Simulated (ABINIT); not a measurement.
LuN:

```
CELL_PARAMETERS angstrom
0.00000 2.38300 2.38300
2.38300 0.00000 2.38300
2.38300 2.38300 0.00000
ATOMIC_POSITIONS crystal
Lu 0.00000 0.00000 0.00000
N 0.50000 0.50000 0.50000
```

Program: ABINIT 10.8.3 (patched build). Alike in all runs: task single point; potentials or basis JTH PAW PBE v2.0; no spin polarisation; cell as given; k mesh 10 × 10 × 10; cutoff (eV) 844; smearing fermi-dirac 0.05 eV.

Question: Order these runs on this cell by their pressure, lowest first.
A. level BLYP
B. level revPBE
C. level WC
D. level LDA
E. level PW91

Answer: D (-9.0 GPa), C (-3.5 GPa), E (2.1 GPa), B (5.5 GPa), A (8.4 GPa).

Caveats: the PAW data sets were made with another functional, which shifts forces and pressure a little.

Runs at the PBE level aren't shown here.

Cost: 5 timed runs behind this (inputs of 2 atoms) took 1.9 to 3.2 min of wall time each (median 2.6 min), on one thread of Intel Xeon Platinum 8488C (Sapphire Rapids). The hosts were shared with other jobs.
